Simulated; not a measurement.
Crystal: CuO (Tenorite).

```
CELL_PARAMETERS angstrom
2.34185 -1.71130 0.00000
2.34185 1.71130 0.00000
-0.85003 0.00000 5.05787
ATOMIC_POSITIONS crystal
Cu 0.50000 0.00000 0.50000
Cu 0.00000 0.50000 0.00000
O 0.41840 0.58160 0.75000
O 0.58160 0.41840 0.25000
```

| Property | Result |
| --- | --- |
| Program | unnamed code |
| Task | relaxation of cell and atoms |
| Functional | r2SCAN |
| Dispersion | D4 |
| Potentials or basis | built-in PAW |
| Cutoff | 500 eV (not typed: the program's choice for these potentials) |
| k mesh | 10 × 10 × 5 |
| Occupations | fermi-dirac, width 0.05 eV |
| Spin | no spin polarisation |

At the start: volume 10.13 Å³/atom.

How do energy, volume and symmetry change on relaxing?

It ends after 13 steps and the volume is 10.63 Å³/atom (+4.9 %); space group P4_2/mmc (No. 131, to 0.05 Å).

The path:
| step | energy change (eV) | largest force (eV/Å) | volume (Å³) |
| --- | --- | --- | --- |
| 1 | 0.0000 | 0.2844 | 40.54 |
| 2 | -0.0130 | 0.2297 | 40.49 |
| 3 | -0.0446 | 0.0549 | 40.97 |
| 4 | -0.0554 | 0.0312 | 41.29 |
| 5 | -0.0751 | 0.0085 | 42.12 |
| 6 | -0.0789 | 0.0036 | 42.37 |
| 7 | -0.0792 | 0.0009 | 42.34 |
| 8 | -0.0792 | 0.0000 | 42.38 |
| 9 | -0.0868 | 0.0003 | 42.38 |
| 10 | -0.0885 | 0.0007 | 42.48 |
| 11 | -0.0893 | 0.0046 | 42.54 |
| 12 | -0.0894 | 0.0003 | 42.53 |
| 13 | -0.0896 | 0.0003 | 42.53 |

Final structure:
```cif
data_structure
_symmetry_space_group_name_H-M 'P 1'
_symmetry_Int_Tables_number 1
_cell_length_a 2.8825
_cell_length_b 2.8825
_cell_length_c 5.1191
_cell_angle_alpha 89.952
_cell_angle_beta 89.952
_cell_angle_gamma 89.730
_cell_volume 42.53
loop_
_atom_site_label
_atom_site_type_symbol
_atom_site_fract_x
_atom_site_fract_y
_atom_site_fract_z
_atom_site_occupancy
Cu1 Cu 0.50000 0.00000 0.50000 1
Cu2 Cu 0.00000 0.50000 0.00000 1
O1 O 0.50035 0.49965 0.75000 1
O2 O 0.49965 0.50035 0.25000 1
```

Caveat: the plane-wave basis is chosen anew once the cell has moved, so the energies of steps on either side of that aren't comparable; the run has no spin polarisation; pairwise dispersion overbinds metals, which lowers pressure and volume; the PAW data sets come from PBE, with cores solved anew for the run's functional, which leaves a small shift of forces and pressure.

Run time: a run of the r2SCAN+D4 cell relaxation behind this (4 atoms in its input) needed 2.9 min of wall time on 2 threads of Arm Neoverse V1, with a peak memory of 0.57 GiB. The command was `dft run input.yaml --threads 2 --pin off --max-ram 5120MiB --backend cpu --events-out ev --progress --plain --runs-dir out`. The host was shared, and the program was a development build.
